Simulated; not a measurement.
Random displacements in Nb2O5

All numbers below come from DFT r2SCAN, scalar-relativistic, plane waves, PAW. Settings: plane waves to 500 eV, k-mesh 6×6×6 (Γ-centred), Gaussian smearing 0.05 eV. No spin polarisation. Energies are free energies at this smearing, counted from the undisturbed cell; pressure is positive in compression.

The starting cell (relaxed at this level; it needn't be the usual structure):

```
CELL_PARAMETERS angstrom
6.44747 -1.91193 0.00769
6.44747 1.91193 0.00769
-0.05359 0.00000 3.98238
ATOMIC_POSITIONS crystal
Nb 0.85365 0.85365 0.93349
Nb 0.14635 0.14635 0.06651
O 0.85121 0.85121 0.48794
O 0.14879 0.14879 0.51206
O 0.00000 0.00000 0.00000
O 0.68479 0.68479 0.00397
O 0.31521 0.31521 0.99603
```

The atoms are displaced (Å, in the unstrained cell):

```
atom ux uy uz
 Nb1  -0.020  -0.022   0.025
 Nb2   0.008  -0.008  -0.011
  O3  -0.006  -0.085   0.024
  O4  -0.028   0.028  -0.054
  O5   0.035   0.033  -0.014
  O6   0.001   0.041   0.017
  O7   0.010   0.013   0.013
```

Strain (Voigt, engineering shear): (0.0606, 0.0847, 0.0567, -0.0811, 0.0169, 0.0066).

**Question.** What are the energy change, the stress and the forces?

**Answer.** ΔE = 297.4 meV/atom; stress (xx, yy, zz, yz, xz, xy; compression positive) (-26.48, -24.97, -25.53, 3.74, -0.98, 0.30) GPa; gap on the mesh 2.18 eV.
```csv
atom,Fx (eV/Å),Fy,Fz
Nb1,0.45,0.05,-2.05
Nb2,-0.58,-0.35,1.61
O3,0.06,0.17,2.88
O4,0.18,0.20,-2.11
O5,-0.46,-0.16,0.05
O6,0.60,0.15,0.00
O7,-0.25,-0.07,-0.38
```

Cost: 1 run of about 1.5 core-minutes, on Intel Xeon Platinum 8259CL (Skylake/Cascade Lake) (shared hosts).